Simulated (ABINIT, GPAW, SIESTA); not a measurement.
MgO2: programs and potentials compared

```xyz
3
Lattice="1.6048 0.9265 3.4940 -1.6048 0.9265 3.4940 0.0000 -1.8530 3.4940" Properties=species:S:1:pos:R:3 pbc="T T T"
Mg    0.0231    0.0136    0.0153
O     0.0130    0.0371    5.9934
O     0.0080   -0.0158    4.5147
```

The cell comes from a database or a generator and needn't be the stable form of this composition.

Atoms were shifted at random by some hundredths of an Å from the given cell, which wasn't relaxed again for these runs.

Alike in all runs: task single point; functional PBEsol; k mesh 10 × 10 × 10; occupations fermi-dirac, width 0.05 eV; no spin polarisation; no spin-orbit coupling. Pressure is positive in compression and, in plane waves, holds the error of the finite cutoff.

| program and potentials | plane-wave cutoff (eV) | notes | band gap (eV) | pressure (GPa) | largest force (eV/Å) | energy over the undisturbed cell (meV/atom) |
| --- | --- | --- | --- | --- | --- | --- |
| SIESTA, files PseudoDojo sr-pbesol-0.4.1-standard, DZP (energy shift 0.003 Ry; two zetas on semicore shells) | - | atomic basis | 2.14 | -1.64 | 0.283 | 1.96 |
| ABINIT, PseudoDojo NC SR PBEsol v0.4.1 standard | 1143 | - | 2.21 | -4.60 | 0.170 | - |
| GPAW, PAW data sets generated for this functional | 800 | - | 2.29 | -4.18 | 0.171 | 0.76 |

Force on atom 3 (O), eV/Å:

```json
{"program and potentials": "SIESTA, files PseudoDojo sr-pbesol-0.4.1-standard, DZP (energy shift 0.003 Ry; two zetas on semicore shells)", "x": "0.063", "y": "0.170", "z": "-0.218"}
{"program and potentials": "ABINIT, PseudoDojo NC SR PBEsol v0.4.1 standard", "x": "0.053", "y": "0.161", "z": "0.014"}
{"program and potentials": "GPAW, PAW data sets generated for this functional", "x": "0.054", "y": "0.161", "z": "0.017"}
```

The band gap spans 2.14 (SIESTA, files PseudoDojo sr-pbesol-0.4.1-standard, DZP (energy shift 0.003 Ry; two zetas on semicore shells)) to 2.29 eV (GPAW, PAW data sets generated for this functional). The pressure spans -4.60 (ABINIT, PseudoDojo NC SR PBEsol v0.4.1 standard) to -1.64 GPa (SIESTA, files PseudoDojo sr-pbesol-0.4.1-standard, DZP (energy shift 0.003 Ry; two zetas on semicore shells)). Rows in atomic bases carry the error of their basis and grid, which can be large.

The functional is the same throughout but for its coding, so the spread measures potentials, basis and numerics; runs on potential files found faulty are left out.

Wall-clock times with 3 atoms in the input: PBEsol single point in GPAW, 5.7 min on one thread of Arm Neoverse V2. The hosts were shared, so the times are rough.
